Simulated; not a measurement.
# CrN (Fm-3m): one cell, many starting occupations

Aim: start the open shells of CrN (Fm-3m) from different occupation matrices at one fixed cell, and see in which states the SCF ends. Cell and atoms stay fixed.

Program: an electronic-structure code. Level of theory: DFT LDA+U (U_eff = 5 eV on Cr d, around-mean-field double counting), plane waves, PAW. These are calculated values, not measurements.

## 1. The starting structure

The structure is cubic, space group Fm-3m (No. 225). Conventional cell: a = 4.144 Å, b = 4.144 Å, c = 4.144 Å, α = 90.00°, β = 90.00°, γ = 90.00°. Cr (site symmetry m-3m) is surrounded by 6 N at 2.07 Å. Around N (site symmetry m-3m) lie 6 Cr at 2.07 Å.

Structure file:

```
Cr N
1.0
     0.00000    2.07200    2.07200
     2.07200    0.00000    2.07200
     2.07200    2.07200    0.00000
Cr N
1 1
Direct
  0.00000 0.00000 0.00000
  0.50000 0.50000 0.50000
```

Magnetic order typed: ferromagnetic.

The runs: from atoms, symmetry kept, no search; natural orbitals of the symmetric run, filled by rank; random orbitals: single harmonics, first filling; random orbitals: fully mixed, first filling; random orbitals: drawn by pairs, first filling.

## 2. From atoms, symmetry kept, no search

The input, input.yaml:

```yaml
crystal:
  lattice:
    - [0.0, 2.07200177, 2.07200177]
    - [2.07200177, 0.0, 2.07200177]
    - [2.07200177, 2.07200177, 0.0]
  atoms:
    - { symbol: Cr, position: [0.0, 0.0, 0.0], spin: 3.0 }
    - { symbol: "N", position: [0.5, 0.5, 0.5] }
basis:
  ecutwfc: 420
  ecutrho_ratio: 4
kpoints:
  mp_grid: { grid: [8, 8, 8] }
hamiltonian:
  xc: lda
  hubbard: { sites: [{ site: 0, l: d, u_eff: 5.0 }], double_counting: amf }
scf:
  occupations: { method: gaussian, width: 0.05 }
  lower_state_search: "off"
  max_iter: 150
output:
  forces: true
  stress: true
  eigenvalues: true
  populations: true
  hubbard: { sites: [{ site: 0, l: d }] }
magnetization:
  spin_polarized: true
```

On the command line:

```console
$ dft run input.yaml --threads 2 --pin off --max-ram 3072MiB --backend cpu --events-out ev --progress --plain --runs-dir out
```

What it wrote:

```text
Warning: RAYON_NUM_THREADS=2 ignored (pool sized by the plan → 2); use --threads N
Cr: projections on atomic orbitals take those of the free atom [Ne] 3s2 3p6 3d5 4s1, of charge +0.00 (hamiltonian.pseudopotentials.projection_atoms); the dataset's partial waves leave at most 7.0e-7 of an orbital's norm unspanned inside its sphere
N: projections on atomic orbitals take those of the free atom [He] 2s2 2p3, of charge +0.00 (hamiltonian.pseudopotentials.projection_atoms); the dataset's partial waves leave at most 9.3e-9 of an orbital's norm unspanned inside its sphere
Engine: dft, aarch64-unknown-linux-gnu
Pseudopotentials: kind: paw
Pseudopotential: Cr, paw, valence charge 14, recommended cutoff 420 eV (normal), Cr.paw
Pseudopotential: N, paw, valence charge 5, recommended cutoff 420 eV (normal), N.paw
Functional definition: SPW92
  exchange = slater_x
  correlation = pw_c
Crystal: 2 atoms, lattice volume = 17.791 Å³
Basis set: ecut = 420 eV, 331 PW (Γ)
Bands: 15, of which v1, the nominal top of the filled ones, is band 10 counted from 1 (9 counted from 0)
Symmetry: 48 space group operations
Space group: Fm-3m (ITA 225), of the structure as read, at distance tolerance 2.6e-5 Å
Magnetic group: BNS 225.116 (UNI 1618), of the structure as read, at distance tolerance 2.6e-5 Å
k-points: 29 of 512
Non-local potential: Cr, projectors of the file, l = 0: 3, l = 1: 2, l = 2: 3, l = 3: 1
Non-local potential: N, projectors of the file, l = 0: 2, l = 1: 2, l = 2: 1
PAW form: soft (Blöchl's): semilocal exchange-correlation on the pseudo side does not see the compensation charge
PAW frozen core: Cr, regenerated for the run's functional, and the local potential with it (the file was generated under x = pbe(κ = 0.804, μ = 0.2195149727645171), c = pbe(β = 0.06672455060314922))
PAW frozen core: N, regenerated for the run's functional, and the local potential with it (the file was generated under x = pbe(κ = 0.804, μ = 0.2195149727645171), c = pbe(β = 0.06672455060314922))
PAW one-centre angular grid: Cr, 590 points (default); XC on 64 Gauss nodes
PAW one-centre angular grid: N, 110 points (default); XC on 64 Gauss nodes
Initial density: superposition of atomic densities (chi_scale 0.1, normalization cell, long waves kept (reshape's long-wave potential 0.00 eV rms))
Starting moments: Σ|m| = 3 μB on 1 of 2 sites
Initial wavefunctions: pseudopotential atomic-orbital guess
Functional: x = slater, c = lda
SCF iter   1: F=—  HF=-3698.682738 eV  |F-HF|=—  |Δ(HF+E_count)|=         —  Δρ=1.28e-1 (↑1.28e-1 ↓6.55e-2)  dr2=6.05e0  dr2_m=4.09e-1  M=1.979 μB ∫|m|=2.020 μB  β_m=0.30  ethr=3.10e-3  ⟨swp⟩=3.5  Hψ=3673  notcnv=0
preconditioner: auto → none  [metal: Δε(μ)=0.018 eV  Ē_g=12.068 eV  σ=0.050 eV  W_gap=0.20  n_scr=8 (ndim 8)  ℏωp=29.2 eV  f_vac=0.000  D(μ)=3.15/eV (n_scr^D=58)  sad-step TF]
SCF iter   2: F=—  HF=-3697.989985 eV  |F-HF|=—  |Δ(HF+E_count)|=   6.93e-1  Δρ=4.91e-2 (↑4.91e-2 ↓2.69e-2)  dr2=5.42e-1  dr2_m=1.12e-1  M=2.314 μB ∫|m|=2.351 μB  β_m=0.30  ethr=3.10e-3  ⟨swp⟩=3.0  Hψ=2073  notcnv=0  defer=44
Mixer restart at iter 2: flushing history
spin-set hold released at iteration 2 (the charge has settled, or the pull on large starting moments outlasts its swing): the magnetisation degrees of freedom join the quasi-Newton model from the next iteration; the mixer history was flushed
SCF iter   3: F=—  HF=-3698.168981 eV  |F-HF|=—  |Δ(HF+E_count)|=   1.79e-1  Δρ=3.42e-2 (↑3.42e-2 ↓2.24e-2)  dr2=1.40e-1  dr2_m=5.34e-2  M=2.442 μB ∫|m|=2.442 μB  β_m=0.37  ethr=2.86e-3  ⟨swp⟩=2.1  Hψ=1467  notcnv=0  defer=46
SCF iter   4: F=—  HF=-3698.369825 eV  |F-HF|=—  |Δ(HF+E_count)|=   2.01e-1  Δρ=3.06e-2 (↑3.06e-2 ↓1.44e-2)  dr2=2.07e-1  dr2_m=4.00e-2  M=2.499 μB ∫|m|=2.499 μB  β_m=0.30  ethr=7.36e-4  ⟨swp⟩=3.1  Hψ=1669  notcnv=0  defer=47
SCF iter   5: F=—  HF=-3698.618963 eV  |F-HF|=—  |Δ(HF+E_count)|=   2.49e-1  Δρ=1.66e-2 (↑1.66e-2 ↓1.27e-2)  dr2=3.31e-3  dr2_m=3.21e-2  M=2.714 μB ∫|m|=2.715 μB  β_m=0.67  ethr=7.36e-4  ⟨swp⟩=2.1  Hψ=1440  notcnv=0  defer=47
SCF iter   6: F=—  HF=-3698.744137 eV  |F-HF|=—  |Δ(HF+E_count)|=   1.25e-1  Δρ=6.69e-3 (↑2.38e-3 ↓6.69e-3)  dr2=3.42e-3  dr2_m=3.20e-3  M=2.846 μB ∫|m|=2.855 μB  β_m=0.73  ethr=1.74e-5  ⟨swp⟩=2.1  Hψ=1794  notcnv=0  defer=47
SCF iter   7: F=—  HF=-3698.746975 eV  |F-HF|=—  |Δ(HF+E_count)|=   2.84e-3  Δρ=3.58e-3 (↑3.58e-3 ↓2.45e-3)  dr2=1.94e-4  dr2_m=1.42e-3  M=2.848 μB ∫|m|=2.859 μB  β_m=0.87  ethr=1.74e-5  ⟨swp⟩=2.9  Hψ=1789  notcnv=0  defer=47
SCF iter   8: F=—  HF=-3698.747418 eV  |F-HF|=—  |Δ(HF+E_count)|=   4.43e-4  Δρ=2.59e-3 (↑2.59e-3 ↓1.39e-3)  dr2=8.65e-4  dr2_m=4.84e-4  M=2.848 μB ∫|m|=2.859 μB  β_m=0.65  ethr=1.02e-6  ⟨swp⟩=2.0  Hψ=1569  notcnv=0  defer=47
SCF iter   9: F=—  HF=-3698.747436 eV  |F-HF|=—  |Δ(HF+E_count)|=   1.80e-5  Δρ=1.25e-3 (↑1.25e-3 ↓1.00e-3)  dr2=1.34e-4  dr2_m=1.79e-4  M=2.848 μB ∫|m|=2.859 μB  β_m=0.82  ethr=1.02e-6  ⟨swp⟩=2.0  Hψ=1259  notcnv=0  defer=47
SCF iter  10: F=—  HF=-3698.747576 eV  |F-HF|=—  |Δ(HF+E_count)|=   1.40e-4  Δρ=2.65e-4 (↑2.65e-4 ↓2.41e-4)  dr2=7.34e-7  dr2_m=1.02e-5  M=2.848 μB ∫|m|=2.860 μB  β_m=0.73  ethr=7.06e-7  ⟨swp⟩=1.5  Hψ=939  notcnv=0  defer=47
SCF iter  11: F=—  HF=-3698.747589 eV  |F-HF|=—  |Δ(HF+E_count)|=   1.25e-5  Δρ=8.04e-5 (↑8.04e-5 ↓6.64e-5)  dr2=6.74e-8  dr2_m=8.65e-7  M=2.848 μB ∫|m|=2.860 μB  β_m=0.87  ethr=5.26e-10  ⟨swp⟩=4.5  Hψ=3510  notcnv=0
SCF iter  12: F=-3698.747589 eV  HF=-3698.747589 eV  |F-HF|=2.04e-9  |Δ(HF+E_count)|=   4.79e-7  Δρ=5.42e-6 (↑5.42e-6 ↓4.58e-6)  dr2=3.10e-10  dr2_m=4.02e-9  M=2.848 μB ∫|m|=2.860 μB  ethr=3.55e-10  ⟨swp⟩=3.8  Hψ=2813  notcnv=0
SCF 1 converged in 12 iterations: F = -3698.747589 eV  dr2 = 3.10e-10
SCF converged after 12 iterations
Magnetization: 2.8476 μB (10.9238 up, 8.0762 down)
Absolute magnetization: 2.8554 μB (∫|ρ↑−ρ↓|, with the PAW one-centre terms)
Spin contamination: 0.0260 ħ² per cell (⟨S²⟩ above its minimum at these occupations)
Per-site moments (μB) at R_I (Å): [(2.0948123836611874, 0.854700730125), (0.32204285142233363, 0.854700730125)]
Free energy (F): -3698.747589 eV
Harris-Foulkes:  -3698.747589 eV  (|F-HF|=2.04e-9)
Internal energy: -3698.747220 eV  (E = F + TS)
E sigma→0 (E₀):  -3698.747405 eV
Entropy (-TS):   -0.000369 eV (-0.185 meV/atom)
Fermi energy:    16.156582 eV
--- Per-component energies (eV) ---
  E_band       = -148.483341
  E_kinetic    = 472.899945
  E_local      = -1402.896125  (includes V_loc(G=0)·N_el)
  E_nonlocal   = 132.341797
  E_hartree    = 582.768135
  E_xc         = -197.546651
  E_vxc        = -253.140691  (∫ρ·V_xc dr)
  E_hubbard    = -1.589498  (on-site DFT+U / exact-exchange correction)
  E_vhub       = -3.179056  (the Hubbard potential's part of the band-sum identity)
  E_paw        = -1259.670977  (= ΣΔE_a)
  E_vpaw       = -260.046563  (= ΣTr[D̂ρ^β])
  E_aug_tail   = 0.000370  (compensation charges beyond the density's cutoff)
  E_ewald      = -2025.499386
  E_core_change = 0.445169  (= ΣΔE_core)
  E_smearing   = -0.000369  (= −TS)
  E_closure    = -0.000000  (closes the sum)
  Σ components = -3698.747589   (vs F -3698.747589, Δ=0.00e0)
DFT+U double counting: amf (around mean field; hamiltonian.hubbard.double_counting)
--- Forces (eV/Å), atoms counted from 1 ---
  atom   1  Cr    -0.00000000     0.00000000     0.00000000
  atom   2  N      0.00000000    -0.00000000     0.00000000
  max |Σ_I F_I| component: 4.73e-30 eV/Å
--- Stress (GPa, compression-positive) ---
       -4.980611      -0.000000      -0.000000
       -0.000000      -4.980611       0.000000
        0.000000      -0.000000      -4.980611
  P = ⅓ Tr σ = -4.9806 GPa (-49.806 kbar)
--- Band table (eV; the first three rows and the last of 58) ---
  k-point 0 ↑: bands = ["-55.7924", "-27.3550", "-27.3550", "-27.3550", "-0.5269", "12.9802", "12.9802", "12.9802", "15.2134", "15.2134", "15.2134", "17.6301", "17.6301", "22.6414", "31.5626"]
  k-point 1 ↑: bands = ["-55.7875", "-27.3952", "-27.3593", "-27.3593", "-0.2272", "12.2034", "12.9225", "12.9225", "14.6846", "14.6846", "15.1345", "18.5883", "18.5883", "23.4046", "30.8076"]
  k-point 2 ↑: bands = ["-55.7793", "-27.4908", "-27.3696", "-27.3696", "0.5829", "10.3637", "12.4358", "12.4358", "14.5482", "14.5482", "15.3401", "20.1661", "20.1661", "24.4281", "29.5288"]
  k-point 28 ↓: bands = ["-53.3105", "-25.1690", "-25.1690", "-25.0965", "2.4772", "11.7059", "11.7059", "11.8218", "18.4645", "18.4645", "18.9204", "19.5453", "19.5947", "29.7418", "29.7418"]
Occupation matrices written to <dir>
--- Löwdin populations: 2 sites ---
  site symbol       q [e]    m [muB]
     0     Cr     13.0722     2.4042
     1      N      5.8501     0.4298
  spilling = 0.004092 (of n_electrons = 19.000000)
--- Occupation matrices: 1 shell (run DFT+U table (all-electron-ortho-atomic); ε = 4.10e-3) ---
  Cr0 d_3D: site group Oh (m-3m)
  Cr0 d_3D up     Tr n = 3.5174  λ = 0.282 0.282 0.985 0.985 0.985  [2× z2 0.50 (Eg 1.00) Eg(1.00) | 3× xz 0.33 (T2g 1.00) T2g(1.00)]
  Cr0 d_3D dn     Tr n = 1.1488  λ = 0.154 0.154 0.154 0.343 0.343  [3× xz 0.33 (T2g 1.00) T2g(1.00) | 2× z2 0.50 (Eg 1.00) Eg(1.00)]
  Tr n, λ and their labels are of the run-group-symmetrised matrices; stabiliser: 48 of 96 elements of G0×{1,Θ} (closed), max defect 1.9e-15 at τ = 8.7e-4
```

Wall time 1.7 s (2 threads of Arm Neoverse V2, shared host); peak memory 0.27 GiB.

It ends with no gap, pressure -5.0 GPa, moments in spheres Cr 2.09; N 0.32 μB, largest force component 0.00 eV/Å, 48 symmetry operations imposed.

How the shells are filled (orbitals counted by the eigenvalues of the occupation matrices):

```tsv
shell	channel	electrons	over 0.8	0.2 to 0.8	under 0.2
Cr 3d (atom 1)	up	3.52	3	2	0
Cr 3d (atom 1)	down	1.15	0	2	3
```

[end of part 1 of 4]
